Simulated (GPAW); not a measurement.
The system is Cu3Sn.

```
Sn Cu
1.0
     0.00000    3.08303    3.08303
     3.08303    0.00000    3.08303
     3.08303    3.08303    0.00000
Sn Cu
1 3
Direct
  0.00000 0.00000 0.00000
  0.25000 0.25000 0.25000
  0.75000 0.75000 0.75000
  0.50000 0.50000 0.50000
```

The cell comes from a database or a generator and needn't be the stable form of this composition.

```yaml
Program: GPAW 26.7.0
Task: relaxation of cell and atoms
Functional: PBEsol
Potentials_or_basis: PAW data sets generated in the run's folder for this functional
Cutoff: 600 eV
Basis: pw
k_mesh: 7 × 7 × 7
Occupations: fermi-dirac, width 0.05 eV
Spin: no spin polarisation
```

At the start: pressure -5.7 GPa; volume 14.65 Å³/atom.

Task: Where does the relaxation end?

Result: Over 4 steps the energy falls by 12.8 meV/atom and the volume is 13.93 Å³/atom (-4.9 %); space group Fm-3m (No. 225, to 0.05 Å).

The path:
```
step  energy change (eV)  largest force (eV/Å)  pressure (GPa)  volume (Å³)
   1              0.0000                0.0000           -5.68        58.61
   2             -0.0107                0.0000           -5.13        58.28
   3             -0.0507                0.0000            0.54        55.49
   4             -0.0513                0.0000           -0.04        55.73
```

Final structure:
```xyz
4
Lattice="0.0000 3.0318 3.0318 3.0318 0.0000 3.0318 3.0318 3.0318 0.0000" Properties=species:S:1:pos:R:3 pbc="T T T"
Sn    0.0000    0.0000    0.0000
Cu    1.5159    1.5159    1.5159
Cu    4.5477    4.5477    4.5477
Cu    3.0318    3.0318    3.0318
```

Caveat: with these Cu and Au data sets, volumes or pressures lay over 1.5 % or 2 GPa off other programs in two to four cells of ten; the real-space grid changes only in steps as the cell moves.

Cost: the PBEsol cell relaxation behind this (4 atoms in its input) took 1.9 min of wall time on one thread of Arm Neoverse V2. The host was shared with other jobs, which can slow a run.
